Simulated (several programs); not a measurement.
# RbAu (Pm-3m) from semi-empirical methods to plane-wave DFT

RbAu (Pm-3m) from a database of computed structures, relaxed with r2SCAN in the unnamed code, was computed with several methods. The symmetry is Pm-3m (No. 221, cubic); conventional cell a = 4.100 Å, 34.45 Å³ an atom. Rb is surrounded by 8 Au at 3.55 Å; Au is surrounded by 8 Rb at 3.55 Å. Calculated for a static, non-magnetic cell.

```
Rb Au
1.0
     4.09967    0.00000    0.00000
     0.00000    4.09967    0.00000
     0.00000    0.00000    4.09967
Rb Au
1 1
Cartesian
  2.0498 2.0498 2.0498
  0.0000 0.0000 0.0000
```

Gaps and times are for a single point on this cell; volume and bulk modulus come from each method's own relaxation or energy curve at fixed shape. Times are rough, from shared hosts (Intel Xeon 6975P-C; Intel Xeon Platinum 8488C). A dagger marks a closed or tiny gap in a crystal that DFT finds insulating: a failure of the method or a wrong SCF state. The energy curve of PM7 (MOPAC) is jagged, so its SCF state, and with it the gap, is in doubt. PM6 (MOPAC), PM7 (MOPAC), GFN1-xTB (tblite) treat a cluster of cells at its zone centre, which samples few k points: where these miss a band edge, the gap comes out too large for that reason alone. Gaps from k meshes are read at a limited set of points (mesh, symmetry points, PBE's band edges), so each method's own least gap may be somewhat smaller. xTB and the PM methods were fitted mostly to molecules, and can miss a solid's gap by electronvolts. Minimal bases can be far off for gaps. Times of the plane-wave ladder aren't listed, since it ran on unlike processors and cards. GLLB-SC's gap includes the derivative discontinuity. d marks a direct gap, i an indirect one (no mark: not told apart), a dash a value that wasn't computed or didn't pass its checks.

```
                              method              kind       gap (eV)  own volume (Å³/atom)  bulk modulus (GPa)  atoms computed  processor time
                              PBEsol         semilocal              –                 32.59                   –               2               –
light PBE (260 eV and a coarse mesh)  light plane-wave         0.15 i                     –                   –               2          0.42 s
                         PM7 (MOPAC)    semi-empirical          0.00†                     –                   –         cluster               –
                   GFN1-xTB (tblite)     tight binding          0.00†                     –                   –         cluster               –
                         PM6 (MOPAC)    semi-empirical           0.53                     –                   –         cluster               –
                                 PBE         semilocal         0.23 i                 36.99                  12               2               –
                                 LDA         semilocal         0.14 i                 29.72                   –               2               –
                              r2SCAN         semilocal         0.54 i                 34.45                  16               2               –
                      GLLB-SC (GPAW)   model potential           1.96                     –                   –               2               –
                      PBE/SZV (CP2K)       small basis  overlap 0.28†                     –                   –               2               –
                             PBE+SOC         semilocal         0.20 i                     –                   –               2               –
              PBE/single zeta (GPAW)       small basis         0.16 i                     –                   –               2               –
                     PBE/DZVP (CP2K)       small basis         0.20 i                 37.40                  12               2               –
                             LC-ωPBE            hybrid         3.56 i                     –                   –               2               –
                                PBE0            hybrid         0.93 i                     –                   –               2               –
                               HSE06            hybrid         0.34 i                 37.50                   –               2               –
                             r2SCANh            hybrid         0.80 i                     –                   –               2               –
                            DDH-PBE0            hybrid         0.71 i                     –                   –               2               –
                           HSE06+SOC            hybrid         0.31 i                     –                   –               2               –
```

Against HSE06 (0.34 eV) and with closed or daggered gaps left aside, the nearest gap at the points sampled is that of HSE06+SOC (-0.03 eV) and the farthest that of LC-ωPBE (+3.22 eV). HSE06 is only a yardstick of convenience, and nearness to it can be luck.

Volumes against r2SCAN's: PBEsol -5.4 %, PBE +7.4 %, LDA -13.7 %, PBE/DZVP (CP2K) +8.5 %, HSE06 +8.8 %.

Runs without a result: GFN2-xTB (tblite) (single point).

Only the rows marked +SOC include spin-orbit coupling.
